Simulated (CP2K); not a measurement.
Runs of CP2K 2026.2 on HgS. Symmetry: Fm-3m, No. 225, cubic system. The conventional cell has a = 5.582 Å, b = 5.582 Å, c = 5.582 Å, α = 90.00°, β = 90.00°, γ = 90.00°. Hg (site symmetry m-3m) has 6 S at 2.79 Å as nearest neighbours. S (site symmetry m-3m) is surrounded by 6 Hg at 2.79 Å. Measurements of this composition are mostly on another form, of space group No. 152.

| level | potentials or basis | smearing | NGRIDS | points a segment of the path (NPOINTS) | bands added on the path | CUTOFF of the grids | gap on the mesh (eV) | pressure (GPa) |
| --- | --- | --- | --- | --- | --- | --- | --- | --- |
| TB-mBJ | POTENTIAL_UZH Hg GTH-PBE-q12, S GTH-PBE-q6; TZVP-MOLOPT-PBE-GTH basis | fermi-dirac 0.1 eV | 5 | 10 | 4 | 675 Ry | none | - |
| PBE | POTENTIAL_UZH Hg GTH-PBE-q12, S GTH-PBE-q6; TZVP-MOLOPT-PBE-GTH basis | fermi-dirac 0.0259 eV | 5 | 6 | 4 | 450 Ry | none | 0.0 |
| r2SCAN | POTENTIAL_UZH Hg GTH-SCAN-q12, S GTH-SCAN-q6; TZVP-MOLOPT-SCAN-GTH basis | fermi-dirac 0.1 eV | 4 | 8 | 4 | 675 Ry | none | (a) |
| PBEsol | POTENTIAL_UZH Hg GTH-PBE-q12, S GTH-PBE-q6; TZVP-MOLOPT-PBE-GTH basis | fermi-dirac 0.05 eV | 5 | 6 | 2 | 450 Ry | none | -4.0 |
| PBE | POTENTIAL_UZH Hg GTH-PBE-q12, S GTH-PBE-q6; TZVP-MOLOPT-PBE-GTH basis | fermi-dirac 0.1 eV | 4 | 6 | 4 | 450 Ry | none | 0.0 |
| LDA | GTH_POTENTIALS Hg GTH-PADE-q12, S GTH-PADE-q6; TZVP-MOLOPT-PBE-GTH basis | fermi-dirac 0.1 eV | 5 | 6 | 4 | 450 Ry | none | -6.8 |

Alike in all rows: task band structure; no spin polarisation; cell as given; k mesh 8 × 8 × 8.

Question: Estimate the missing entries.

Answer: (a) -2.7.

Caveats: spin-orbit coupling is left out, which moves the levels of the heavy elements; the basis of atomic orbitals isn't converged, which shifts pressures, moduli and gaps; the potentials were made for another functional, which shifts forces and pressure (some runs); this is a model potential without an energy functional, so only levels have meaning (some runs).

A k mesh can miss the band edges, and the runs leave out spin-orbit coupling on Hg.

A gap of «none» marks a metal or a gap under the smearing width.

Wall-clock times with 2 atoms in the input: LDA band structure, 19 s; PBEsol band structure, 20 s; PBE band structure (2 runs), 22 s each; r2SCAN band structure, 43 s; TB-mBJ band structure, 92 s. They ran on 2 threads of Intel Xeon Platinum 8488C (Sapphire Rapids). Launch command: `OMP_NUM_THREADS=2 cp2k.psmp -i hgs_bands.inp -o hgs_bands.out`. Each time covers all that its run computed. The hosts were shared, so the times are rough.
